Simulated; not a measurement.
# WSeS: the effect of Hubbard term

The system is WSeS, a slab with vacuum.

```xyz
6
Lattice="3.2478 0.0000 0.0000 -1.6239 2.8127 0.0000 0.0000 0.0000 22.7734" Properties=species:S:1:pos:R:3 pbc="T T T"
W     0.0000    1.8751   10.2781
W     0.0000    0.0000    3.4285
Se    0.0000    0.0000    8.5902
Se    0.0000    0.0000   11.9647
S     0.0000    1.8751    4.9669
S     0.0000    1.8751    1.8912
```

Alike in all runs:

| Quantity | Value |
| --- | --- |
| Program | unnamed code |
| Task | band structure |
| Functional | PBEsol |
| Potentials or basis | built-in PAW |
| Cutoff | 420 eV (not typed: the program's choice for these potentials) |
| k mesh | 9 × 9 × 2 |
| Occupations | fermi-dirac, width 0.05 eV |
| Spin | no spin polarisation |
| Path | [["G", "M", "K", "G", "A", "L", "H", "A"], ["L", "M"], ["K", "H"]] |
| Points for each segment of the path | 14 |
| Hubbard projectors | ortho-atomic (the default) |
| Double counting | fll (the default) |

Question: One run gave: gap on the mesh 0.42 eV. Which Hubbard term did it use?
A. none
B. W d U = 2 eV
C. W d U = 5 eV
D. W d U = 4 eV
E. W d U = 8 eV

Answer: C.

| Hubbard term | gap on the mesh (eV) |
| --- | --- |
| none | 0.79 |
| W d U = 1 eV | 0.75 |
| W d U = 2 eV | 0.69 |
| W d U = 3 eV | 0.62 |
| W d U = 4 eV | 0.54 |
| W d U = 5 eV | 0.42 |
| W d U = 6 eV | 0.27 |
| W d U = 8 eV | 0.05 |

Caveats: spin-orbit coupling is left out, which moves the levels of the heavy elements.

A gap of «none» marks a metal or a gap under the smearing width.

Wall-clock times with 6 atoms in the input: PBEsol+U band structure (7 runs), 22 to 40 s each; PBEsol band structure, 34 s. They ran on 2 threads of Intel Xeon 6975P-C (Granite Rapids). Launch command: `dft run input.yaml --threads 2 --pin off --max-ram 5632MiB --backend cpu --events-out ev --progress --plain --runs-dir out`. Each time covers all that its run computed. The hosts were shared, so the times are rough. The program was a development build.
